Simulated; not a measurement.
# K$_{2}$PdC$_{2}$ (P-3m1), a sublattice moved along a line

These are results of an electronic-structure code, DFT PBE, scalar-relativistic, plane waves, PAW, not measurements. The runs took a 420 eV cutoff, a Γ-centred 6×6×6 mesh and Gaussian smearing (0.05 eV). No spin polarisation. Energies are free energies at this smearing, counted from the undisturbed cell; pressure is positive in compression.

The starting cell (as given, not relaxed at this level; it stands at 1.1 GPa, and it needn't be the usual structure):

```yaml
crystal:
  lattice:
    - [5.11818, 0.00000, 0.00000]
    - [-2.55909, 4.43248, 0.00000]
    - [0.00000, 0.00000, 5.25814]
  atoms:
    - { symbol: K, position: [0.66667, 0.33333, 0.72020] }
    - { symbol: K, position: [0.33333, 0.66667, 0.27980] }
    - { symbol: Pd, position: [0.00000, 0.00000, 0.00000] }
    - { symbol: C, position: [0.00000, 0.00000, 0.62020] }
    - { symbol: C, position: [0.00000, 0.00000, 0.37980] }
```

Every C atom is moved by x along the Cartesian unit vector (0.707, 0.707, 0.000); the cell and all other atoms stay fixed.

```csv
x (Å),ΔE (meV/cell)
-0.2000,140.8
-0.1000,35.3
0.0000,0.0
0.1500,79.3
```

Q: Predict the force along x on the moved atoms (eV/Å) at each point.

A:
```
  x (Å) force along x on the moved atoms (eV/Å)
-0.2000                                     1.40
-0.1000                                     0.71
 0.0000                                     0.00
 0.1500                                    -1.06
```

Timing: 4 of the runs behind this (PBE single point; inputs of 5 atoms) needed 4.6 to 25 s of wall time each, on one thread (processor not recorded). The program was a development build.
